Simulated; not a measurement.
YCu: changes ranked by their effect on the pressure

```xyz
2
Lattice="3.4581 0.0000 0.0000 0.0000 3.4581 0.0000 0.0000 0.0000 3.4581" Properties=species:S:1:pos:R:3 pbc="T T T"
Y     0.0000    0.0000    0.0000
Cu    1.7291    1.7291    1.7291
```

Atom numbers follow the list: Y1, Cu2.

The conventional cell has a = 3.458 Å, b = 3.458 Å, c = 3.458 Å, α = 90.00°, β = 90.00°, γ = 90.00°. Y (atom 1) is surrounded by 8 Cu at 2.99 Å. Around Cu (atom 2) lie 8 Y at 2.99 Å.

The cell is the one relaxed in the Materials Project (mp-712), not relaxed further here; entries there can be hypothetical.

The calculation used an electronic-structure code, DFT, r2SCAN, all-electron LAPW, scalar-relativistic.

Settings: a Γ-centred 11×11×11 k mesh, Fermi–Dirac smearing of 0.03 eV, basis error target 1 meV/atom, no spin polarisation.

In this reference run the pressure is 0.2 GPa (positive in compression). Each change below is made alone, on the same k mesh, with fractional coordinates held unless an atom is moved; x, y and z are the Cartesian axes.

(1) Order the changes by the shift of the pressure, most negative first.
A. volume scaled by 1.03
B. atom 1 (Y) moved by (0.0000, 0.0000, 0.2000) Å
C. volume scaled by 0.97
D. xy engineering shear strain of -3 %

Answers

(1) A (-2.1 GPa), D (+0.1 GPa), B (+0.8 GPa), C (+2.5 GPa).

Time and hardware: 5 timed runs behind this (inputs of 2 atoms) took 14 to 68 s of wall time each (median 19 s), on one thread of Arm Neoverse V1 (where recorded). Launch command of the longest: `dft run input.yaml --threads 1 --pin off --max-ram 2048MiB --backend cpu --events-out ev --progress --plain --runs-dir out`. Some hosts were shared with other jobs. The program was a development build.
